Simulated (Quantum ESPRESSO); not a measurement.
**HfS: equation of state with PBE**

HfS:

```xyz
2
Lattice="3.3852 0.0000 0.0000 -1.6926 2.9317 0.0000 0.0000 0.0000 3.4292" Properties=species:S:1:pos:R:3 pbc="T T T"
Hf    0.0000    0.0000    0.0000
S     1.6926    0.9772    1.7146
```

The cell comes from a database or a generator and needn't be the stable form of this composition.

```
Program             : Quantum ESPRESSO 7.5
Task                : equation of state
Functional          : PBE
Potentials or basis : SSSP 1.3 efficiency PBE
Cutoff              : 816 eV
Density cutoff      : 5987 eV
k mesh              : 9 × 9 × 8
Occupations         : fermi-dirac, width 0.05 eV
Spin                : no spin polarisation
```

The equilibrium volume is 17.27 Å³/atom, the bulk modulus at fixed shape and positions is 152 GPa and the pressure derivative of the bulk modulus is 4.4.

Energy against volume, from the lowest point:
| volume (Å³/atom) | energy (meV/atom) |
| --- | --- |
| 15.995 | 50.80 |
| 16.336 | 26.13 |
| 16.676 | 10.01 |
| 17.016 | 1.55 |
| 17.357 | 0.00 |
| 17.697 | 4.65 |
| 18.037 | 14.88 |

All runs of the series together: 2.5 min on 1 thread of Arm Neoverse V2, with other jobs on the host.

Caveat: the cell was scaled at fixed shape and fractional positions, which overstates the stiffness of a crystal with free parameters, most of all of layers and chains. Spin-orbit coupling is left out, which matters for the levels of Hf.
